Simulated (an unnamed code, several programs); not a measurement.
SnI2 (P4_2/mnm) from a database of computed structures, relaxed with r2SCAN in the unnamed code (plane waves, PAW): space group P4_2/mnm (No. 136), tetragonal; a = 7.570 Å, c = 4.643 Å in the conventional setting, 44.34 Å³ an atom. Sn has 6 I at 3.18 Å; I has 3 Sn at 3.18 Å. The cell was then scaled with its shape and fractional coordinates held, which makes it stiffer than a relaxed compression. No spin polarisation and no zero-point or thermal motion.

```tsv
V (Å³/atom)	E (meV/atom)
41.684	13.87
43.014	3.30
44.344	0.00
47.005	10.97
```

Q: Pass a cubic E = c₀ + c₁u + c₂u² + c₃u³, with u = V − 44.012 Å³, through these points.

A: c₀ = 0.20, c₁ = -1.204, c₂ = 1.830, c₃ = -0.0752 (meV and Å³).

Q: Where is the minimum, and what bulk modulus follows?

A: dE/du = 0 at u = +0.336, so V₀ = 44.35 Å³. B = V₀ d²E/dV² = 44.35 × (2c₂ + 6c₃u) = 44.35 × 3.508 = 156 meV/Å³, and 1 meV/Å³ is 0.16022 GPa: 25 GPa. A third-order Birch-Murnaghan fit to all five points gives 44.35 Å³ and 25 GPa.

Q: Predict the energy and the pressure at the withheld volume, 45.675 Å³.

A: With u = +1.663: E ≈ 2.91 meV and P = −dE/dV ≈ -0.68 GPa. The run gives 2.87 meV and, from its stress, -0.68 GPa.

Timing: 5 of the runs behind this (r2SCAN single point; inputs of 6 atoms) took 15 s of wall time each, on 2 threads of Arm Neoverse V2. Launch command: `dft run input.yaml --threads 2 --pin off --max-ram 3686MiB --backend cpu --events-out ev --progress --plain --runs-dir out`. The hosts were shared, and the unnamed code was a development build.
